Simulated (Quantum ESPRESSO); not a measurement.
# Au (Fm-3m) in Quantum ESPRESSO: equation of state

How stiff is Au in PBE, and what volume does it want? The cell is scaled to several volumes.

Program: Quantum ESPRESSO 7.5. These are calculated values, not measurements. Logs are shortened: lines on timing, memory, paths and dates and some standing lists are left out, and cuts for length are marked.

## 1. The structure

The structure is cubic, space group Fm-3m (No. 225). Conventional cell: a = 4.070 Å, b = 4.070 Å, c = 4.070 Å, α = 90.00°, β = 90.00°, γ = 90.00°. Au (site symmetry m-3m) is surrounded by 12 Au at 2.88 Å.

## 2. Single point, PBE, 15.84 Å³/atom

pw.in reads:

```
&CONTROL
  calculation = 'scf'
  prefix = 'pwscf'
  outdir = './tmp'
  pseudo_dir = './pseudo'
  tprnfor = .true.
  tstress = .true.
  disk_io = 'nowf'
/
&SYSTEM
  ibrav = 0
  nat = 1
  ntyp = 1
  ecutwfc = 60
  nbnd = 16
  occupations = 'smearing'
  smearing = 'fd'
  degauss = 0.00367493
/
&ELECTRONS
  conv_thr = 2d-10
  electron_maxstep = 120
  mixing_beta = 0.5
/
ATOMIC_SPECIES
Au   196.9666 Au_ONCV_PBE-1.0.oncvpsp.upf
CELL_PARAMETERS angstrom
   0.0000000000    1.9934577312    1.9934577312
   1.9934577312    0.0000000000    1.9934577312
   1.9934577312    1.9934577312    0.0000000000
ATOMIC_POSITIONS crystal
Au     0.0000000000    0.0000000000    0.0000000000
K_POINTS automatic
11 11 11 0 0 0
```

Potentials or basis: SSSP 1.3 efficiency PBE.

On the command line:

```bash
> OMP_NUM_THREADS=1 pw.x -in pw.in > pw.out
```

pw.out:

```text
This program is part of the open-source Quantum ESPRESSO suite
     for quantum simulation of materials; please cite
[... 6 lines left out ...]
     using ibrav=0 with symmetry is DISCOURAGED, use correct ibrav instead

     Subspace diagonalization in iterative solution of the eigenvalue problem:
     a serial algorithm will be used

     G-vector sticks info
     --------------------
     sticks:   dense  smooth     PW     G-vecs:    dense   smooth      PW
     Sum         475     475    151                 6735     6735    1243

     Using Slab Decomposition

     bravais-lattice index     =            0
     lattice parameter (alat)  =       5.3275  a.u.
     unit-cell volume          =     106.9172 (a.u.)^3
     number of atoms/cell      =            1
     number of atomic types    =            1
     number of electrons       =        19.00
     number of Kohn-Sham states=           16
     kinetic-energy cutoff     =      60.0000  Ry
     charge density cutoff     =     240.0000  Ry
     scf convergence threshold =      2.0E-10
     mixing beta               =       0.5000
     number of iterations used =            8  plain     mixing
     Exchange-correlation= PBE
                           (   1   4   3   4   0   0   0)

     celldm(1)=   5.327469  celldm(2)=   0.000000  celldm(3)=   0.000000
     celldm(4)=   0.000000  celldm(5)=   0.000000  celldm(6)=   0.000000

     crystal axes: (cart. coord. in units of alat)
               a(1) = (   0.000000   0.707107   0.707107 )
               a(2) = (   0.707107   0.000000   0.707107 )
               a(3) = (   0.707107   0.707107   0.000000 )

     reciprocal axes: (cart. coord. in units 2 pi/alat)
               b(1) = ( -0.707107  0.707107  0.707107 )
               b(2) = (  0.707107 -0.707107  0.707107 )
               b(3) = (  0.707107  0.707107 -0.707107 )

     PseudoPot. # 1 for Au read from file:
     Au_ONCV_PBE-1.0.oncvpsp.upf
     Pseudo is Norm-conserving, Zval = 19.0
     Generated using ONCVPSP code by D. R. Hamann
     Using radial grid of 1278 points,  8 beta functions with:
                l(1) =   0
                l(2) =   0
                l(3) =   1
                l(4) =   1
                l(5) =   2
                l(6) =   2
                l(7) =   3
                l(8) =   3

     atomic species   valence    mass     pseudopotential
     Au               19.00   196.96660     Au( 1.00)

     48 Sym. Ops., with inversion, found

   Cartesian axes

     site n.     atom                  positions (alat units)
         1        Au     tau(   1) = (   0.0000000   0.0000000   0.0000000  )

     number of k points=    56  Fermi-Dirac smearing, width (Ry)=  0.0037
                       cart. coord. in units 2pi/alat
        k(    1) = (   0.0000000   0.0000000   0.0000000), wk =   0.0015026
        k(    2) = (   0.0642824   0.0642824  -0.0642824), wk =   0.0120210
        k(    3) = (   0.1285649   0.1285649  -0.1285649), wk =   0.0120210
        k(    4) = (   0.1928473   0.1928473  -0.1928473), wk =   0.0120210
        k(    5) = (   0.2571297   0.2571297  -0.2571297), wk =   0.0120210
        k(    6) = (   0.3214122   0.3214122  -0.3214122), wk =   0.0120210
[... 48 lines left out ...]
        k(   55) = (  -0.0642824  -0.4499770   0.7071068), wk =   0.0360631
        k(   56) = (   0.0000000  -0.3856946   0.6428243), wk =   0.0360631

     Dense  grid:     6735 G-vectors     FFT dimensions: (  27,  27,  27)

     Initial potential from superposition of free atoms

     starting charge      18.9999, renormalised to      19.0000
     Starting wfcs are   10 randomized atomic wfcs +    6 random wfcs

     Self-consistent Calculation

     iteration #  1     ecut=    60.00 Ry     beta= 0.50
     Davidson diagonalization with overlap
     ethr =  1.00E-02,  avg # of iterations =  5.6

     Threshold (ethr) on eigenvalues was too large:
     Diagonalizing with lowered threshold

     Davidson diagonalization with overlap
     ethr =  1.25E-05,  avg # of iterations =  5.5

     total energy              =    -274.66361491 Ry
     estimated scf accuracy    <       0.00232566 Ry

     iteration #  2     ecut=    60.00 Ry     beta= 0.50
     Davidson diagonalization with overlap
     ethr =  1.22E-05,  avg # of iterations =  1.6

     total energy              =    -274.66403358 Ry
     estimated scf accuracy    <       0.00026991 Ry

     iteration #  3     ecut=    60.00 Ry     beta= 0.50
     Davidson diagonalization with overlap
     ethr =  1.42E-06,  avg # of iterations =  1.3

     total energy              =    -274.66406488 Ry
     estimated scf accuracy    <       0.00005810 Ry

     iteration #  4     ecut=    60.00 Ry     beta= 0.50
     Davidson diagonalization with overlap
     ethr =  3.06E-07,  avg # of iterations =  1.2

     total energy              =    -274.66406842 Ry
     estimated scf accuracy    <       0.00000073 Ry

     iteration #  5     ecut=    60.00 Ry     beta= 0.50
     Davidson diagonalization with overlap
     ethr =  3.82E-09,  avg # of iterations =  2.0

     total energy              =    -274.66406847 Ry
     estimated scf accuracy    <       0.00000044 Ry

     iteration #  6     ecut=    60.00 Ry     beta= 0.50
     Davidson diagonalization with overlap
     ethr =  2.32E-09,  avg # of iterations =  2.0

     total energy              =    -274.66406854 Ry
     estimated scf accuracy    <          1.6E-09 Ry

     iteration #  7     ecut=    60.00 Ry     beta= 0.50
     Davidson diagonalization with overlap
     ethr =  8.44E-12,  avg # of iterations =  3.0

     End of self-consistent calculation

          k = 0.0000 0.0000 0.0000 (   869 PWs)   bands (ev):

   -83.2103 -34.4083 -34.4083 -34.4083  12.0571  17.6270  17.6270  17.6270
    19.3502  19.3502  37.0794  41.4906  41.4906  41.4906  46.6815  51.9124

          k = 0.0643 0.0643-0.0643 (   866 PWs)   bands (ev):

   -83.2090 -34.4317 -34.4118 -34.4118  12.3636  17.5226  17.7335  17.7335
    19.3026  19.3026  37.4612  39.8885  41.8915  41.8915  47.7438  49.8187

          k = 0.1286 0.1286-0.1286 (   836 PWs)   bands (ev):

   -83.2053 -34.4942 -34.4211 -34.4211  13.1999  17.3501  17.9256  17.9256
    19.3024  19.3024  36.8467  38.3609  42.9266  42.9266  45.5100  47.7395

          k = 0.1928 0.1928-0.1928 (   845 PWs)   bands (ev):

   -83.2005 -34.5754 -34.4333 -34.4333  14.1862  17.5963  17.9091  17.9091
    19.6515  19.6515  33.4824  38.1649  43.3754  43.3754  45.2194  46.1314

          k = 0.2571 0.2571-0.2571 (   838 PWs)   bands (ev):

   -83.1961 -34.6494 -34.4445 -34.4445  14.6575  17.7298  17.7298  18.9505
    20.2319  20.2319  29.8606  37.2348  41.7412  41.7412  47.2787  47.2810

          k = 0.3214 0.3214-0.3214 (   841 PWs)   bands (ev):

   -83.1934 -34.6931 -34.4511 -34.4511  14.7112  17.5960  17.5960  20.6567
    20.6567  20.9403  26.8053  36.6346  40.5390  40.5390  48.4374  48.4376

          k = 0.1286 0.0000 0.0000 (   865 PWs)   bands (ev):

   -83.2085 -34.4310 -34.4172 -34.4172  12.4670  17.4030  17.8205  17.8205
    19.1094  19.4458  37.6194  40.4368  41.3360  41.3360  48.9631  49.3327

          k = 0.1928 0.0643-0.0643 (   852 PWs)   bands (ev):

   -83.2056 -34.4775 -34.4281 -34.4239  13.1370  17.1729  18.0292  18.0475
    18.9431  19.5476  37.9567  38.5684  41.2835  42.2536  46.1967  47.8895

          k = 0.2571 0.1286-0.1286 (   852 PWs)   bands (ev):

   -83.2012 -34.5507 -34.4411 -34.4350  14.1366  17.1178  17.9535  18.1352
    19.3186  19.8486  34.8374  38.6479  41.1029  42.8833  45.2252  46.8998

          k = 0.3214 0.1928-0.1928 (   846 PWs)   bands (ev):

   -83.1966 -34.6250 -34.4520 -34.4492  14.8153  17.6610  17.8233  18.0000
    20.2915  20.3516  31.1707  37.8004  40.3406  41.8773  46.8923  47.1526

          k = 0.3857 0.2571-0.2571 (   842 PWs)   bands (ev):

   -83.1934 -34.6771 -34.4618 -34.4574  14.9381  17.4639  17.8289  19.0405
    20.7076  21.7758  27.7196  37.0511  39.7575  40.2169  48.0299  48.7961

          k =-0.2571-0.3857 0.3857 (   838 PWs)   bands (ev):

   -83.1925 -34.6909 -34.4687 -34.4556  14.9407  17.4273  17.7555  19.5646
    20.6351  22.7621  26.2577  36.8259  39.2254  40.1482  48.4620  48.6366

          k =-0.1928-0.3214 0.3214 (   836 PWs)   bands (ev):

   -83.1943 -34.6626 -34.4676 -34.4471  14.9432  17.5528  17.8268  18.8362
    20.1306  21.5092  28.8362  37.1506  39.3083  41.7215  46.6680  48.3704

          k =-0.1286-0.2571 0.2571 (   840 PWs)   bands (ev):

   -83.1981 -34.6010 -34.4586 -34.4347  14.6828  17.5108  17.8631  18.0131
    19.4422  20.5302  32.4158  37.8674  40.3257  44.2717  44.2930  46.9594

          k =-0.0643-0.1928 0.1928 (   849 PWs)   bands (ev):

   -83.2028 -34.5258 -34.4438 -34.4222  13.7995  17.1577  17.9937  18.1172
    18.9742  19.8246  35.9093  38.3763  41.3653  43.2483  44.9502  47.5597

          k =-0.0000-0.1286 0.1286 (   855 PWs)   bands (ev):

   -83.2068 -34.4625 -34.4264 -34.4136  12.8541  17.3329  17.8899  17.9219
    19.0669  19.4577  37.9644  38.6131  41.1921  43.1358  45.8896  49.1236

          k = 0.2571 0.0000 0.0000 (   853 PWs)   bands (ev):

   -83.2036 -34.4912 -34.4410 -34.4410  13.5984  16.8443  18.3839  18.3839
    18.5676  19.7092  39.0419  39.3742  40.0490  40.0490  45.0513  48.0138

          k = 0.3214 0.0643-0.0643 (   844 PWs)   bands (ev):

   -83.2000 -34.5433 -34.4556 -34.4544  14.4422  16.5822  18.0751  18.6481
    19.1884  19.9708  36.4996  39.0562  39.3658  40.7932  43.4323  48.0607

          k = 0.3857 0.1286-0.1286 (   843 PWs)   bands (ev):

   -83.1958 -34.6050 -34.4720 -34.4673  15.2172  16.7095  17.6746  18.6059
    20.4385  20.4850  32.7051  38.2524  38.2788  40.5152  45.4413  48.1353

          k = 0.4500 0.1928-0.1928 (   824 PWs)   bands (ev):

   -83.1924 -34.6526 -34.4922 -34.4724  15.4314  17.1088  17.7938  18.4244
    20.7687  22.3873  28.9995  36.9722  38.0299  39.5888  48.3463  48.7227

          k =-0.1928-0.4500 0.4500 (   840 PWs)   bands (ev):

   -83.1910 -34.6714 -34.5085 -34.4693  15.4904  17.0678  18.2798  18.4006
    20.6552  24.5787  26.1732  35.9239  38.7139  38.8208  48.5950  48.8039

          k =-0.1286-0.3857 0.3857 (   843 PWs)   bands (ev):

   -83.1918 -34.6571 -34.5143 -34.4590  15.5846  17.1666  18.2267  18.2568
    20.0994  23.2736  28.2531  35.3669  38.7039  40.4384  46.7340  48.7574
[... 98 lines left out ...]
   -83.1929 -34.6244 -34.5087 -34.4747  15.7205  16.4882  17.5430  19.1514
    20.1911  21.9383  31.7075  35.4745  37.0466  41.7219  44.8683  48.6306

          k =-0.1928-0.4500 0.5785 (   843 PWs)   bands (ev):

   -83.1904 -34.6495 -34.5297 -34.4824  15.8327  16.7989  17.6487  18.9088
    20.6145  24.0045  28.3018  35.1213  36.0258  41.0399  46.9702  49.7879

          k =-0.1286-0.3857 0.5143 (   836 PWs)   bands (ev):

   -83.1898 -34.6519 -34.5432 -34.4797  15.9738  16.7852  17.8928  18.7241
    20.4887  25.4545  26.7249  34.1916  36.6151  40.8819  47.1456  50.1034

          k =-0.0643-0.3214 0.4500 (   839 PWs)   bands (ev):

   -83.1912 -34.6347 -34.5403 -34.4681  16.1278  16.9390  17.3314  18.8293
    19.9811  23.3822  29.8132  33.7104  37.7248  41.7637  45.5508  49.6491

          k = 0.0000-0.2571 0.3857 (   843 PWs)   bands (ev):

   -83.1943 -34.6092 -34.5139 -34.4532  15.8612  16.7227  17.3148  18.9704
    19.2833  21.8739  32.5736  34.6277  38.7658  43.4030  43.6348  49.5140

          k = 0.5143 0.1286 0.0000 (   839 PWs)   bands (ev):

   -83.1910 -34.6376 -34.5131 -34.4963  15.4897  15.8491  18.5930  20.1555
    20.2329  21.9995  32.4780  34.1659  35.2355  41.9368  42.8684  49.6531

          k =-0.1286-0.5143 0.6428 (   832 PWs)   bands (ev):

   -83.1889 -34.6476 -34.5417 -34.5033  15.6593  16.0804  18.3362  19.7853
    20.7407  24.2245  29.6686  32.9808  34.4101  42.2041  45.1134  48.9830

          k =-0.0643-0.4500 0.5785 (   838 PWs)   bands (ev):

   -83.1882 -34.6332 -34.5769 -34.4988  15.9002  16.5278  17.9551  19.3580
    20.6712  26.5995  27.5091  31.5570  35.1298  41.9054  47.4467  48.7099

          k = 0.0000-0.3857 0.5143 (   827 PWs)   bands (ev):

   -83.1890 -34.6154 -34.5900 -34.4850  16.2784  16.8623  17.3582  19.1176
    20.2601  24.9939  30.2935  30.3352  36.5442  41.7671  46.4809  50.2365

          k =-0.0643-0.5785 0.7071 (   827 PWs)   bands (ev):

   -83.1878 -34.6678 -34.5307 -34.5174  15.2592  15.5758  19.6196  20.3544
    20.9763  24.3595  29.4574  32.6292  33.0958  42.1884  43.5734  49.7409

          k = 0.0000-0.5143 0.6428 (   840 PWs)   bands (ev):

   -83.1874 -34.6534 -34.5568 -34.5139  15.5278  15.9342  18.8915  19.8825
    20.9694  26.4966  27.9927  31.2501  33.6430  42.6367  45.3297  48.7735

          k =-0.1928-0.4500 0.7071 (   837 PWs)   bands (ev):

   -83.1902 -34.6317 -34.5465 -34.4881  16.2600  16.4484  17.2574  19.5380
    20.2241  23.6422  30.8779  32.5162  35.7152  43.6888  44.2092  49.4007

          k =-0.1286-0.3857 0.6428 (   843 PWs)   bands (ev):

   -83.1886 -34.6288 -34.5727 -34.4994  16.3618  16.6321  17.2998  19.2089
    20.6393  25.7041  28.5252  32.0804  34.5570  43.2071  45.9670  50.3847

          k =-0.0643-0.4500 0.7071 (   837 PWs)   bands (ev):

   -83.1877 -34.6368 -34.5658 -34.5167  15.9235  16.2740  17.9899  19.5518
    20.9739  26.2670  29.0718  31.1013  33.0625  44.5248  45.2837  48.0715

          k = 0.0000-0.3857 0.6428 (   839 PWs)   bands (ev):

   -83.1876 -34.6115 -34.5958 -34.5151  16.1575  16.7614  17.4055  19.2038
    20.9700  27.2644  28.9062  29.9819  33.2710  44.4567  46.3947  48.5891

     the Fermi energy is    22.7033 ev

!    total energy              =    -274.66406854 Ry
     estimated scf accuracy    <          1.6E-10 Ry
     smearing contrib. (-TS)   =      -0.00016747 Ry
     internal energy E=F+TS    =    -274.66390108 Ry

     The total energy is F=E-TS. E is the sum of the following terms:
     one-electron contribution =     -79.48988591 Ry
     hartree contribution      =      49.96959212 Ry
     xc contribution           =     -25.46003439 Ry
     ewald contribution        =    -219.68357289 Ry

     convergence has been achieved in   7 iterations

     Forces acting on atoms (cartesian axes, Ry/au):

     atom    1 type  1   force =     0.00000000    0.00000000    0.00000000

     Total force =     0.000000     Total SCF correction =     0.000000

     Computing stress (Cartesian axis) and pressure

          total   stress  (Ry/bohr**3)                   (kbar)     P=      243.08
   0.00165243   0.00000000  -0.00000000          243.08        0.00       -0.00
   0.00000000   0.00165243  -0.00000000            0.00      243.08       -0.00
  -0.00000000  -0.00000000   0.00165243           -0.00       -0.00      243.08

=------------------------------------------------------------------------------=
   JOB DONE.
=------------------------------------------------------------------------------=
```

Wall time 7.5 s (1 thread of AMD EPYC 9R45 (Zen 5), shared host); peak memory 0.07 GiB.

What came out:

```
Free energy            : -3736.9950 eV
Pressure               : 24.3 GPa
Band gap on the k mesh : none (metal or under the smearing width)
```

## 3. Single point, PBE, 16.18 Å³/atom

pw.in: that of step 2 with these lines changed.

```diff
@@ -27,5 +27,5 @@
 CELL_PARAMETERS angstrom
-   0.0000000000    1.9934577312    1.9934577312
-   1.9934577312    0.0000000000    1.9934577312
-   1.9934577312    1.9934577312    0.0000000000
+   0.0000000000    2.0074966285    2.0074966285
+   2.0074966285    0.0000000000    2.0074966285
+   2.0074966285    2.0074966285    0.0000000000
 ATOMIC_POSITIONS crystal
```

Potentials or basis: SSSP 1.3 efficiency PBE.

On the command line:

```bash
> OMP_NUM_THREADS=1 pw.x -in pw.in > pw.out
```

Run time: 7.5 s. Hardware: 1 thread of AMD EPYC 9R45 (Zen 5), shared host; peak memory 0.07 GiB.

Results (log left out):

| Property | Result |
| --- | --- |
| Free energy | -3737.0405 eV |
| Pressure | 18.9 GPa |
| Band gap on the k mesh | none (metal or under the smearing width) |

## 4. Single point, PBE, 16.52 Å³/atom

pw.in: that of step 3 with these lines changed.

```diff
@@ -27,5 +27,5 @@
 CELL_PARAMETERS angstrom
-   0.0000000000    2.0074966285    2.0074966285
-   2.0074966285    0.0000000000    2.0074966285
-   2.0074966285    2.0074966285    0.0000000000
+   0.0000000000    2.0213418704    2.0213418704
+   2.0213418704    0.0000000000    2.0213418704
+   2.0213418704    2.0213418704    0.0000000000
 ATOMIC_POSITIONS crystal
```

On the command line:

```bash
> OMP_NUM_THREADS=1 pw.x -in pw.in > pw.out
```

It took 7.9 s on 1 thread of AMD EPYC 9R45 (Zen 5), shared host; peak memory 0.07 GiB.

The run converged. Its results:

- Free energy: -3737.0753 eV
- Pressure: 14.1 GPa
- Band gap on the k mesh: none (metal or under the smearing width)

## 5. Single point, PBE, 16.85 Å³/atom

pw.in: that of step 4 with these lines changed.

```diff
@@ -27,5 +27,5 @@
 CELL_PARAMETERS angstrom
-   0.0000000000    2.0213418704    2.0213418704
-   2.0213418704    0.0000000000    2.0213418704
-   2.0213418704    2.0213418704    0.0000000000
+   0.0000000000    2.0350000000    2.0350000000
+   2.0350000000    0.0000000000    2.0350000000
+   2.0350000000    2.0350000000    0.0000000000
 ATOMIC_POSITIONS crystal
```

On the command line:

```bash
> OMP_NUM_THREADS=1 pw.x -in pw.in > pw.out
```

Wall time 8 s (1 thread of AMD EPYC 9R45 (Zen 5), shared host); peak memory 0.07 GiB.

It converged, with:

* Free energy: -3737.1005 eV
* Pressure: 9.8 GPa
* Band gap on the k mesh: none (metal or under the smearing width)

## 6. Single point, PBE, 17.19 Å³/atom

pw.in: that of step 5 with these lines changed.

```diff
@@ -27,5 +27,5 @@
 CELL_PARAMETERS angstrom
-   0.0000000000    2.0350000000    2.0350000000
-   2.0350000000    0.0000000000    2.0350000000
-   2.0350000000    2.0350000000    0.0000000000
+   0.0000000000    2.0484772140    2.0484772140
+   2.0484772140    0.0000000000    2.0484772140
+   2.0484772140    2.0484772140    0.0000000000
 ATOMIC_POSITIONS crystal
```

Potentials or basis: SSSP 1.3 efficiency PBE.

On the command line:

```bash
> OMP_NUM_THREADS=1 pw.x -in pw.in > pw.out
```

Wall time 7.9 s (1 thread of AMD EPYC 9R45 (Zen 5), shared host); peak memory 0.07 GiB.

Results (log left out):

```yaml
Free_energy: -3737.1173 eV
Pressure: 6.1 GPa
Band_gap_on_the_k_mesh: none (metal or under the smearing width)
```

## 7. Single point, PBE, 17.53 Å³/atom

pw.in: that of step 6 with these lines changed.

```diff
@@ -27,5 +27,5 @@
 CELL_PARAMETERS angstrom
-   0.0000000000    2.0484772140    2.0484772140
-   2.0484772140    0.0000000000    2.0484772140
-   2.0484772140    2.0484772140    0.0000000000
+   0.0000000000    2.0617793868    2.0617793868
+   2.0617793868    0.0000000000    2.0617793868
+   2.0617793868    2.0617793868    0.0000000000
 ATOMIC_POSITIONS crystal
```

On the command line:

```bash
> OMP_NUM_THREADS=1 pw.x -in pw.in > pw.out
```

Run time: 7.9 s. Hardware: 1 thread of AMD EPYC 9R45 (Zen 5), shared host; peak memory 0.07 GiB.

The run converged. Its results:

* Free energy: -3737.1268 eV
* Pressure: 2.8 GPa
* Band gap on the k mesh: none (metal or under the smearing width)

## 8. Single point, PBE, 17.87 Å³/atom

pw.in: that of step 7 with these lines changed.

```diff
@@ -27,5 +27,5 @@
 CELL_PARAMETERS angstrom
-   0.0000000000    2.0617793868    2.0617793868
-   2.0617793868    0.0000000000    2.0617793868
-   2.0617793868    2.0617793868    0.0000000000
+   0.0000000000    2.0749120936    2.0749120936
+   2.0749120936    0.0000000000    2.0749120936
+   2.0749120936    2.0749120936    0.0000000000
 ATOMIC_POSITIONS crystal
```

On the command line:

```bash
> OMP_NUM_THREADS=1 pw.x -in pw.in > pw.out
```

Run time: 7.8 s. Hardware: 1 thread of AMD EPYC 9R45 (Zen 5), shared host; peak memory 0.07 GiB.

It converged, with:

* Free energy: -3737.1298 eV
* Pressure: -0.1 GPa
* Band gap on the k mesh: none (metal or under the smearing width)

## 9. Equation of state, PBE

Potentials or basis: SSSP 1.3 efficiency PBE.

No new run: the results of the series are fitted here.

Results:

```yaml
Equilibrium_volume: "17.87 Å³/atom (rough: see the caveat)"
Bulk_modulus: 144 GPa (rough)
```

Energy against volume, from the lowest point:
```tsv
volume (Å³/atom)	energy (meV/atom)
15.843	134.73
16.181	89.23
16.518	54.51
16.855	29.29
17.192	12.45
17.529	2.98
17.866	0.00
```

Caveat: the minimum lies near or beyond the end of the volumes run. Spin-orbit coupling is left out, which matters for the levels of Au.
